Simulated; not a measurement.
# Na2ScPCO7: do the settings matter for the field gradients?

Cell: a Materials Project structure (computed, not necessarily an observed phase).

Space group P2_1/m (No. 11); a = 5.1891, b = 6.6715, c = 9.0022 Å, β = 90.03°.

```csv
site,Wyckoff,site symmetry,x,y,z
Na,4f,1,0.2386,0.0036,0.7785
Sc,2e,m,0.7876,0.7500,0.6393
P,2e,m,0.7090,0.2500,0.5761
C,2e,m,0.7281,0.7500,0.9224
O11,2e,m,0.3094,0.2500,0.9405
O12,2e,m,0.9560,0.7500,0.8609
O13,2e,m,0.5377,0.7500,0.8250
O14,4f,1,0.8007,0.4379,0.6571
O16,2e,m,0.1810,0.7500,0.5836
O17,2e,m,0.4108,0.2500,0.5648
```

One atom of each set is listed.

Reference run. Method: Kohn–Sham DFT, PBE, plane waves and PAW, scalar-relativistic, 420 eV cutoff, Γ-centred 4×3×3 k-points, Fermi–Dirac smearing 0.02 eV.

Task: The input is changed as follows: `hamiltonian.xc`: pbe → r2scan; `basis.ecutwfc`: not typed → 25.7 Ry; `hamiltonian.hubbard`: not typed → {sites: [{species: Sc, l: d, u_eff: 2.0}], double_counting: fll}. What happens to V_zz (10²¹ V/m²) and η?

Result: 

```csv
site,V_zz reference,η reference,V_zz changed,η changed
Na,-0.97,0.62,-1.00,0.65
Sc,1.82,0.45,1.80,0.49
P,-1.25,0.27,-1.30,0.30
C,2.57,0.35,2.96,0.32
O11,-12.70,0.71,-12.87,0.75
O12,11.04,0.65,11.47,0.63
O13,11.20,0.50,11.70,0.51
O14,8.47,0.17,8.48,0.17
O16,8.28,0.28,8.16,0.31
O17,8.13,0.23,8.20,0.23
```

The largest change of V_zz is on O13, from 11.20 to 11.70. In per cent, |V_zz| changes by +3 on Na, -1 on Sc, +5 on P, +15 on C, -1 to +4 on O (all sites that start above 0.5). SCF iterations: 8 and 11. New warnings: cutoff below recommended. In the changed run the cutoff of 350 eV lies below the one recommended for these PAW files, so its values aren't converged ones.

On the reference run: The largest force is 0.8 eV/Å, so the atoms aren't at the calculated equilibrium and relaxing them would move these values.

Of two timed runs behind this (inputs of 24 atoms), the shorter took 47 s of wall time and the longer 75 s, on one thread of Intel Xeon Platinum 8175M (Skylake/Cascade Lake). Launch command: `dft run input.yaml --threads 1 --pin off --max-ram 2560MiB --backend cpu --events-out ev --progress --plain --runs-dir out`. The hosts were shared, and the program was a development build.
